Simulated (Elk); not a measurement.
# Ti2Mo3 in Elk: single point with PBE

Aim: the single point of Ti2Mo3 with PBE.

Everything below comes from runs of Elk 11.2.3 (patched build). Logs are shortened: lines on timing, memory, paths and dates and some standing lists are left out, and cuts for length are marked.

### Step 1. The cell of the first run

The cell holds a slab with vacuum, 5 atoms: a = 2.848 Å, b = 2.848 Å, c = 23.501 Å, α = 90.00°, β = 90.00°, γ = 111.95°.

### Step 2. Single point, PBE (the (0 0 1) slab of TiMo, cut from the database cell, not relaxed)

elk.in

```
tasks
  0
  33
  43
  53

xctype
  20

rgkmax
  8.0

gmaxvr
  14.0

lmaxapw
  9

lmaxo
  8

nrmtscf
  1.5

nempty
  8

epspot
  1e-06

epsengy
  1e-05

maxscl
  120

stype
  3

swidth
  0.001837466

tforce
  .true.

plot3d
  0 0 0
  1 0 0
  0 1 0
  0 0 1
  11 11 84

tshift
  .false.

sppath
  './'

avec
  5.38192796834 0.00000000000 0.00000000000
  -2.01190213871 4.99173300975 0.00000000000
  0.00000000000 0.00000000000 44.41129081635

atoms
  2
  'Mo.in'
  3
  0.0000000000 0.0000000000 0.3191293402   0.000 0.000 0.000
  0.0000000000 0.0000000000 0.5000000000   0.000 0.000 0.000
  0.0000000000 0.0000000000 0.6808706598   0.000 0.000 0.000
  'Ti.in'
  2
  0.5000000000 0.5000000000 0.4095646701   0.000 0.000 0.000
  0.5000000000 0.5000000000 0.5904353299   0.000 0.000 0.000

ngridk
  7 7 1
```

Mo.in

```
 'Mo'                                       : spsymb
 'molybdenum'                               : spname
  -42.0000                                  : spzn
   174887.9214                              : spmass
  0.308607E-06    2.4400    48.6428    600    : rminsp, rmt, rmaxsp, nrmt
  15                                        : nstsp
   1   0   1   2.00000  T                   : nsp, lsp, ksp, occsp, spcore
   2   0   1   2.00000  T
   2   1   1   2.00000  T
   2   1   2   4.00000  T
   3   0   1   2.00000  T
   3   1   1   2.00000  T
   3   1   2   4.00000  T
   3   2   2   4.00000  T
   3   2   3   6.00000  T
   4   0   1   2.00000  F
   4   1   1   2.00000  F
   4   1   2   4.00000  F
   4   2   2   3.00000  F
   4   2   3   2.00000  F
   5   0   1   1.00000  F
   1                                        : apword
    0.1500   0  F                           : apwe0, apwdm, apwve
   0                                        : nlx
   6                                        : nlorb
   0   2                                    : lorbl, lorbord
    0.1500   0  F                           : lorbe0, lorbdm, lorbve
    0.1500   1  F
   1   2                                    : lorbl, lorbord
    0.1500   0  F                           : lorbe0, lorbdm, lorbve
    0.1500   1  F
   2   2                                    : lorbl, lorbord
    0.1500   0  F                           : lorbe0, lorbdm, lorbve
    0.1500   1  F
   0   2                                    : lorbl, lorbord
    0.1500   0  F                           : lorbe0, lorbdm, lorbve
   -2.3643   0  T
   1   2                                    : lorbl, lorbord
    0.1500   0  F                           : lorbe0, lorbdm, lorbve
   -1.3863   0  T
   2   2                                    : lorbl, lorbord
    0.1500   0  F                           : lorbe0, lorbdm, lorbve
   -0.1404   0  T
```

Ti.in

```
 'Ti'                                       : spsymb
 'titanium'                                 : spname
  -22.0000                                  : spzn
   87256.20317                              : spmass
  0.426401E-06    2.2600    49.1981    500    : rminsp, rmt, rmaxsp, nrmt
   9                                        : nstsp
   1   0   1   2.00000  T                   : nsp, lsp, ksp, occsp, spcore
   2   0   1   2.00000  T
   2   1   1   2.00000  T
   2   1   2   4.00000  T
   3   0   1   2.00000  F
   3   1   1   2.00000  F
   3   1   2   4.00000  F
   3   2   2   2.00000  F
   4   0   1   2.00000  F
   1                                        : apword
    0.1500   0  F                           : apwe0, apwdm, apwve
   0                                        : nlx
   5                                        : nlorb
   0   2                                    : lorbl, lorbord
    0.1500   0  F                           : lorbe0, lorbdm, lorbve
    0.1500   1  F
   1   2                                    : lorbl, lorbord
    0.1500   0  F                           : lorbe0, lorbdm, lorbve
    0.1500   1  F
   2   2                                    : lorbl, lorbord
    0.1500   0  F                           : lorbe0, lorbdm, lorbve
    0.1500   1  F
   0   2                                    : lorbl, lorbord
    0.1500   0  F                           : lorbe0, lorbdm, lorbve
   -2.2872   0  T
   1   2                                    : lorbl, lorbord
    0.1500   0  F                           : lorbe0, lorbdm, lorbve
   -1.4164   0  T
```

Potentials or basis: APW+lo.

The run is started by

```bash
$ OMP_NUM_THREADS=8 elk
```

INFO.OUT:

```text
┌─────────────────────────┐
│ Elk code version 11.2.3 │
└─────────────────────────┘

All units are atomic (Hartree, Bohr, etc.)

┌─────────────────────────────────────────────────┐
│ Ground-state run starting from atomic densities │
└─────────────────────────────────────────────────┘

Lattice vectors :
   5.381927968       0.000000000       0.000000000
  -2.011902139       4.991733010       0.000000000
   0.000000000       0.000000000       44.41129082

Reciprocal lattice vectors :
   1.167459941      0.4705410219      -0.000000000
   0.000000000       1.258718224       0.000000000
   0.000000000      -0.000000000      0.1414772053

Unit cell volume      :    1193.115878
Brillouin zone volume :   0.2079011921

Muffin-tin inner radius fraction :   0.1000000000E-01

Nuclei treated as point charges

Species : 1 (Mo)
 parameters loaded from : Mo.in
 name : molybdenum
 nuclear charge    :   -42.00000000
 electronic charge :    42.00000000
 atomic mass :    174887.9214
 muffin-tin radius :    2.440000000
 number of radial points in muffin-tin :    897
 inner part over the whole radius :   0.9877020875E-02
 number on inner part of muffin-tin    :    643
 approximate nuclear radius :   0.8334154960E-04
 number of mesh points to nuclear radius :    331
 atomic positions (lattice), magnetic fields (Cartesian) :
  1 :   0.00000000  0.00000000  0.31912934    0.00000000  0.00000000  0.00000000
  2 :   0.00000000  0.00000000  0.50000000    0.00000000  0.00000000  0.00000000
  3 :   0.00000000  0.00000000 -0.31912934    0.00000000  0.00000000  0.00000000

Species : 2 (Ti)
 parameters loaded from : Ti.in
 name : titanium
 nuclear charge    :   -22.00000000
 electronic charge :    22.00000000
 atomic mass :    87256.20317
 muffin-tin radius :    2.260000000
 number of radial points in muffin-tin :    749
 inner part over the whole radius :   0.9957523981E-02
 number on inner part of muffin-tin    :    532
 approximate nuclear radius :   0.6805665174E-04
 number of mesh points to nuclear radius :    259
 atomic positions (lattice), magnetic fields (Cartesian) :
  1 :   0.50000000  0.50000000  0.40956467    0.00000000  0.00000000  0.00000000
  2 :   0.50000000  0.50000000 -0.40956467    0.00000000  0.00000000  0.00000000

Total number of atoms per unit cell :    5
Total muffin-tin volume :    279.2528367
 ratio of muffin-tin to unit cell volume :   0.2340534074

Spin treatment :
 spin-unpolarised

Number of Bravais lattice symmetries :    8
Number of crystal symmetries         :    8
Crystal has inversion symmetry
Real symmetric eigensolver will be used

k-point grid :      7     7     1
k-point offset :    0.000000000       0.000000000       0.000000000
k-point set is reduced with full crystal symmetry group
Total number of k-points :       16

Muffin-tin radius times maximum |G+k| :    8.000000000
 using average radius
Maximum |G+k| for APW functions       :    3.378378378
Maximum (1/2)|G+k|²                   :    5.706720234
Maximum |G| for potential and density :    14.00000000
Constant for pseudocharge density :    9
 order of it for each species :   16  16
 order of it for pair densities of each species (exact exchange by exxq0 0: 18) :   14  12
Radial integration step length :    1

G-vector grid sizes :     24    24   200
Number of G-vectors :    55123

Maximum angular momentum used for
 APW functions            :    9
 outer part of muffin-tin :    8
 inner part of muffin-tin :    2

Total nuclear charge    :   -170.0000000
Total core charge       :    104.0000000
Total valence charge    :    66.00000000
Total excess charge     :    0.000000000
Total electronic charge :    170.0000000

Effective Wigner radius, rₛ :    1.187722631

Number of empty states         :     40
Total number of valence states :     74
Total number of core states    :    104

Third-order local-orbitals added for an l without core states : T
Total number of local-orbitals :     90

Exchange-correlation functional :     20     0     0
 Perdew-Burke-Ernzerhof, Phys. Rev. Lett. 77, 3865 (1996)
 gradient requirement :    1
 generalised gradient approximation (GGA)
[... 18 lines left out ...]

Energies :
 Fermi                       :    -0.11238514775660E-01
 sum of occupied eigenvalues :     -8272.0097934360
 electron kinetic            :      14283.537180725
 core electron kinetic       :      13892.942238901
 Coulomb                     :     -27700.652862932
 Coulomb potential           :     -21762.554299187
 nuclear-nuclear             :      5280.0581516160
 electron-nuclear            :     -44221.582034034
 Madelung                    :     -16819.375713338
 xc potential                :     -792.99267497326
 exchange                    :     -446.97241503863
 correlation                 :     -8.5169360432722
 electron entropic           :    -0.15389986824831E-02
 total energy                :     -13872.606572288
[... 9 lines left out ...]
Charges :
 core                        :    104.0000000
 valence                     :    66.00000000
 interstitial                :    10.37097007
 muffin-tins (core leakage)
  species : 1 (Mo)
   atom 1                    :    38.45646844     (  0.4277642418E-07)
   atom 2                    :    39.74579990     (  0.6911902517E-07)
   atom 3                    :    38.45646844     (  0.4277642418E-07)
  species : 2 (Ti)
   atom 1                    :    21.48514657     ( -0.7435863072E-06)
   atom 2                    :    21.48514657     ( -0.7435863072E-06)
 total in muffin-tins        :    159.6290299
 total calculated charge     :    169.9994319
 total charge                :    170.0000000
 error                       :   0.5681086624E-03

┌─────────────────┐
│ Loop number : 2 │
└─────────────────┘

Energies :
 Fermi                       :    -0.71736477139515E-02
 sum of occupied eigenvalues :     -8270.0609931808
 electron kinetic            :      14289.828504765
 core electron kinetic       :      13894.567795679
 Coulomb                     :     -27703.713532200
 Coulomb potential           :     -21822.618365662
 nuclear-nuclear             :      5280.0581516160
 electron-nuclear            :     -44167.645838439
 Madelung                    :     -16792.404349369
 xc potential                :     -737.27113228350
 exchange                    :     -446.85302184709
 correlation                 :     -8.5112630501493
 electron entropic           :    -0.15959254768627E-02
 total energy                :     -13869.250908258
[... 9 lines left out ...]
Charges :
 core                        :    104.0000000
 valence                     :    66.00000000
 interstitial                :    10.45720643
 muffin-tins (core leakage)
  species : 1 (Mo)
   atom 1                    :    38.79001231     (  0.3802067994E-07)
   atom 2                    :    39.57526003     (  0.6666169838E-07)
   atom 3                    :    38.79001231     (  0.3802067994E-07)
  species : 2 (Ti)
   atom 1                    :    21.19375446     ( -0.7435797418E-06)
   atom 2                    :    21.19375446     ( -0.7435797418E-06)
 total in muffin-tins        :    159.5427936
 total calculated charge     :    169.9994647
 total charge                :    170.0000000
 error                       :   0.5353062022E-03

RMS change in Kohn-Sham potential (target) :    1.119254802     (  0.1000000000E-05)
Absolute change in total energy (target)   :    3.355664030     (  0.1000000000E-04)

[... 22 loops left out; their totals and residuals stand in TOTENERGY.OUT and RMSDVS.OUT ...]

┌──────────────────┐
│ Loop number : 25 │
└──────────────────┘

Energies :
 Fermi                       :     0.90957326354916E-01
 sum of occupied eigenvalues :     -8260.0282495525
 electron kinetic            :      14318.548007497
 core electron kinetic       :      13893.013086713
 Coulomb                     :     -27718.879985811
 Coulomb potential           :     -21984.852698705
 nuclear-nuclear             :      5280.0581516160
 electron-nuclear            :     -44036.095476704
 Madelung                    :     -16726.453636458
 xc potential                :     -593.72355834411
 exchange                    :     -447.49566936321
 correlation                 :     -8.4868835843185
 electron entropic           :    -0.19629043045503E-02
 total energy                :     -13856.316494166
[... 9 lines left out ...]
Charges :
 core                        :    104.0000000
 valence                     :    66.00000000
 interstitial                :    9.755918144
 muffin-tins (core leakage)
  species : 1 (Mo)
   atom 1                    :    39.92262112     ( -0.2923484388E-07)
   atom 2                    :    40.08288599     ( -0.1678359141E-07)
   atom 3                    :    39.92262112     ( -0.2923484388E-07)
  species : 2 (Ti)
   atom 1                    :    20.15797681     ( -0.7436605287E-06)
   atom 2                    :    20.15797681     ( -0.7436605287E-06)
 total in muffin-tins        :    160.2440819
 total calculated charge     :    169.9996085
 total charge                :    170.0000000
 error                       :   0.3915246687E-03

RMS change in Kohn-Sham potential (target) :   0.1428740488E-06 (  0.1000000000E-05)
Absolute change in total energy (target)   :   0.9036877600E-05 (  0.1000000000E-04)

Convergence targets achieved

┌──────────────────┐
│ Loop number : 26 │
└──────────────────┘

Energies :
 Fermi                       :     0.90957340315138E-01
 sum of occupied eigenvalues :     -8260.0282489340
 electron kinetic            :      14318.548015090
 core electron kinetic       :      13893.013088905
 Coulomb                     :     -27718.879987219
 Coulomb potential           :     -21984.852719947
 nuclear-nuclear             :      5280.0581516160
 electron-nuclear            :     -44036.095458307
 Madelung                    :     -16726.453627246
 xc potential                :     -593.72354407670
 exchange                    :     -447.49566935558
 correlation                 :     -8.4868835794491
 electron entropic           :    -0.19629038862726E-02
 total energy                :     -13856.316487968
[... 9 lines left out ...]
Charges :
 core                        :    104.0000000
 valence                     :    66.00000000
 interstitial                :    9.755918083
 muffin-tins (core leakage)
  species : 1 (Mo)
   atom 1                    :    39.92262135     ( -0.2923228948E-07)
   atom 2                    :    40.08288657     ( -0.1678274941E-07)
   atom 3                    :    39.92262135     ( -0.2923228948E-07)
  species : 2 (Ti)
   atom 1                    :    20.15797632     ( -0.7436607969E-06)
   atom 2                    :    20.15797632     ( -0.7436607969E-06)
 total in muffin-tins        :    160.2440819
 total calculated charge     :    169.9996085
 total charge                :    170.0000000
 error                       :   0.3915246194E-03

┌──────────────────────────────┐
│ Self-consistent loop stopped │
└──────────────────────────────┘

Wrote STATE.OUT

Warning : forces can be off the total's slope at a low rgkmax or by a GGA

Forces :
 species :    1 (Mo)
  atom :    1
   Hellmann-Feynman          :     0.00000000    0.00000000   -0.55822852
   IBS                       :    -0.00000000    0.00000000    0.56261171
   total force               :    -0.00000000    0.00000000    0.00438318
   total magnitude           :     0.00438318
  atom :    2
   Hellmann-Feynman          :     0.00000000    0.00000000    0.00000000
   IBS                       :     0.00000000    0.00000000    0.00000000
   total force               :     0.00000000    0.00000000    0.00000000
   total magnitude           :     0.00000000
  atom :    3
   Hellmann-Feynman          :     0.00000000    0.00000000    0.55822852
   IBS                       :    -0.00000000    0.00000000   -0.56261171
   total force               :     0.00000000    0.00000000   -0.00438318
   total magnitude           :     0.00438318
 species :    2 (Ti)
  atom :    1
   Hellmann-Feynman          :     0.00000000    0.00000000   -0.01772898
   IBS                       :    -0.00000000    0.00000000    0.00942781
   total force               :     0.00000000    0.00000000   -0.00830118
   total magnitude           :     0.00830118
  atom :    2
   Hellmann-Feynman          :    -0.00000000    0.00000000    0.01772898
   IBS                       :     0.00000000    0.00000000   -0.00942781
   total force               :     0.00000000    0.00000000    0.00830118
   total magnitude           :     0.00830118
```

Run time: 57 s. Hardware: 8 threads of Arm Neoverse V1, shared host; peak memory 0.63 GiB.

What came out:

```
Free energy                          : -377049.5799 eV
Largest force                        : 0.427 eV/Å
Band gap on the k mesh               : none (metal or under the smearing width)
Work function                        : 4.84 eV
Density of states at the Fermi level : 6.24 states/eV per cell
```

Forces on the atoms (eV/Å):
```
Mo   0.000  0.000  0.225
Ti   0.000  0.000 -0.427
Mo   0.000  0.000  0.000
Ti   0.000  0.000  0.427
Mo   0.000  0.000 -0.225
```

Caveat: levels beside a vacuum are less certain in this program; with lmaxo under 10 this program's forces and energies of distorted or low-symmetry cells aren't converged; forces at this basis size can be off by some per cent.
